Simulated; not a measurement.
# NaInSe2: a single-point run

Aim: a sound single-point run of NaInSe2. The structure is shown as the input types it.

Method: density functional or hybrid calculation with the settings of its input, plane waves (as first typed).

2 further runs of the same task are left out: 2 that didn't finish.

### Step 1. Starting point

It takes space group R-3m (No. 166, trigonal). Conventional cell: a = 3.998 Å, b = 3.998 Å, c = 20.875 Å, α = 90.00°, β = 90.00°, γ = 120.00°. Na (site symmetry -3m) has 6 Se at 3.01 Å as nearest neighbours. Around In (site symmetry -3m) lie 6 Se at 2.78 Å. Around Se (site symmetry 3m) lie 3 In at 2.78 Å and 3 Na at 3.01 Å.

Structure file:

```
CELL_PARAMETERS angstrom
1.99893 1.15408 6.95818
-1.99893 1.15408 6.95818
0.00000 -2.30816 6.95818
ATOMIC_POSITIONS crystal
Na 0.50000 0.50000 0.50000
In 0.00000 0.00000 0.00000
Se 0.25944 0.25944 0.25944
Se 0.74056 0.74056 0.74056
```

### Step 2. The run

The input, input.yaml:

```yaml
crystal:
  lattice:
    - [1.9989264954, 1.1540807502, 6.9581758859]
    - [-1.9989264954, 1.1540807502, 6.9581758859]
    - [0.0, -2.3081615004, 6.9581758859]
  atoms:
    - { symbol: Na, position: [0.5, 0.5, 0.5] }
    - { symbol: In, position: [0.0, 0.0, 0.0] }
    - { symbol: Se, position: [0.2594415983, 0.2594415983, 0.2594415983] }
    - { symbol: Se, position: [0.7405584017, 0.7405584017, 0.7405584017] }
kpoints:
  mp_grid: { grid: [1, 1, 1] }
hamiltonian:
  xc: pbesol
scf:
  occupations: { method: fixed }
  n_extra_bands: 5
output:
  forces: true
  stress: true
  eigenvalues: true
```

Run with:

```console
> dft run input.yaml --threads 4 --pin off --max-ram 3686MiB --backend cpu --events-out ev --progress --plain --runs-dir out
```

**Question.** How will this run end, and is anything wrong with its input?

This run ends as converged. It gives a pressure of 20 GPa, which is large; a structure far from rest gives such values too, whatever the setting.

In the input, kpoints.mp_grid.grid is [1, 1, 1]. One k-point can't sample the Brillouin zone of so small a cell.

The test: set kpoints.mp_grid.grid to [6, 6, 6].

Of two timed runs behind this (inputs of 4 atoms), the shorter took 0.47 s of wall time and the longer 2.4 s, on 4 threads of Arm Neoverse V1. Among them: PBEsol single point, 2.4 s. The hosts were shared, so the times are rough. The program was a development build.
